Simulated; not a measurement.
Strain response of LiInPt

Method: DFT PBE, scalar-relativistic, plane waves, PAW. (420 eV cutoff, 12×12×14 k-mesh, Gaussian smearing of 0.10 eV, no spin polarisation)

Reference structure (relaxed):

```
Li In Pt
1.0
     4.43947    0.00000    0.00000
    -2.21973    3.84469    0.00000
     0.00000    0.00000    2.89312
Li In Pt
1 1 1
Cartesian
  0.0000 0.0000 0.0000
  0.0000 2.5631 1.4466
  2.2197 1.2816 0.0000
```

Deformation: shear that moves c along a by the strain times its height over the a-b plane, the cell held and the atoms relaxed, all within the symmetry that the strain leaves. Energies are extrapolated to zero smearing.

Spin–orbit coupling is left out, which can shift energies with elements as heavy as these.

| strain (%) | ΔE (meV/atom) | a (Å) | b (Å) | c (Å) |
| --- | --- | --- | --- | --- |
| +0.0 | 0.0 | 4.439 | 4.439 | 2.893 |
| +1.0 | 0.1 | 4.439 | 4.439 | 2.893 |
| +2.0 | 0.6 | 4.439 | 4.439 | 2.894 |
| +3.0 | 1.3 | 4.439 | 4.439 | 2.894 |
| +4.0 | 2.2 | 4.439 | 4.439 | 2.895 |
| +6.0 | 4.8 | 4.439 | 4.439 | 2.898 |

(1) Does one stiffness describe the whole range?

Answers

(1) No: the innermost pair of points gives (1/V) d²E/dε² = 27 GPa and a cubic fit over all points 31 GPa, so terms beyond the third order count over this range.

Wall times with 3 atoms in the input, where recorded: PBE single point, 13 s; PBE relaxation (5 runs), 2.2 to 2.3 min each. They ran on one thread (processor not recorded). Each time covers all that its run computed. The program was a development build.
